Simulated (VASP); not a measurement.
AlPt3: density of states with r2SCAN+U

AlPt3:

```xyz
4
Lattice="3.8899 0.0000 0.0000 0.0000 3.8899 0.0000 0.0000 0.0000 3.8899" Properties=species:S:1:pos:R:3 pbc="T T T"
Pt    1.9450    0.0000    1.9450
Pt    1.9450    1.9450    0.0000
Pt    0.0000    1.9450    1.9450
Al    0.0000    0.0000    0.0000
```

The cell comes from a database or a generator and needn't be the stable form of this composition.

| Item | Value |
| --- | --- |
| Program | VASP 6.6.1 |
| Task | density of states |
| Functional | r2SCAN |
| Potentials or basis | VASP PAW PBE potentials, release 64 (Pt, Al) |
| Cutoff | 520 eV |
| k mesh | 5 × 5 × 5 |
| Occupations | tetrahedron |
| Spin | no spin polarisation |
| Hubbard terms | Pt d U = 4 eV |
| Further INCAR settings | ALGO = Normal; EDIFF = 1e-07 |

- Pressure: -7.8 GPa
- Band gap on the k mesh: none (metal or under the smearing width)
- Valence electrons inside the program's atomic spheres: Pt 9.67; Al 0.67

Levels at points of the mesh, in eV from the Fermi level:
```csv
k point,band 14,band 15,band 16,band 17,band 18,band 19
"(0.00, 0.00, 0.00)",0.70,0.70,0.70,0.92,0.92,0.92
```

States per cell in windows of 1 eV (zero at the Fermi level; states under -8 eV left out):
```csv
from (eV),total,Pt2_d,Pt1_d,Pt3_d,Pt1_p,Pt2_p,Pt3_p
-8.0,1.23,0.16,0.16,0.16,0.03,0.03,0.03
-7.0,3.90,0.81,0.81,0.81,0.06,0.06,0.06
-6.0,5.32,1.46,1.46,1.46,0.06,0.06,0.06
-5.0,4.89,1.34,1.34,1.34,0.09,0.09,0.09
-4.0,4.26,1.19,1.19,1.19,0.08,0.08,0.08
-3.0,5.65,1.64,1.64,1.64,0.07,0.07,0.07
-2.0,3.41,0.94,0.94,0.94,0.08,0.08,0.08
-1.0,3.00,0.77,0.77,0.77,0.09,0.09,0.09
0.0,1.29,0.30,0.30,0.30,0.05,0.05,0.05
1.0,0.62,0.12,0.12,0.12,0.03,0.03,0.03
2.0,1.70,0.26,0.26,0.26,0.09,0.09,0.09
3.0,1.14,0.14,0.14,0.14,0.07,0.07,0.07
4.0,0.73,0.07,0.07,0.07,0.04,0.04,0.04
5.0,0.95,0.07,0.07,0.07,0.05,0.05,0.05
6.0,0.65,0.04,0.04,0.04,0.04,0.04,0.04
7.0,0.09,0.01,0.01,0.01,0.01,0.01,0.01
```

Eigenvalues of the final occupation matrices:
| site | spin | trace | eigenvalues |
| --- | --- | --- | --- |
| site 1 d | 1 | 4.27 | 0.80 0.80 0.87 0.88 0.91 |
| site 1 d | 2 | 4.27 | 0.80 0.80 0.87 0.88 0.91 |
| site 2 d | 1 | 4.27 | 0.80 0.80 0.87 0.88 0.91 |
| site 2 d | 2 | 4.27 | 0.80 0.80 0.87 0.88 0.91 |
| site 3 d | 1 | 4.27 | 0.80 0.80 0.87 0.88 0.91 |
| site 3 d | 2 | 4.27 | 0.80 0.80 0.87 0.88 0.91 |

Run time: 88 s on 1 thread of AMD EPYC 7R13 Processor (Zen 3), with other jobs on the host, peak memory 0.15 GiB.

Caveat: the PAW data sets were made with another functional, which shifts forces and pressure a little; U without spin polarisation on a metal has little footing; the U is typed as a test and isn't derived for this compound; tetrahedron occupations give inexact forces and stress in metals. The run has no spin-orbit coupling, so splittings on Pt are missing.
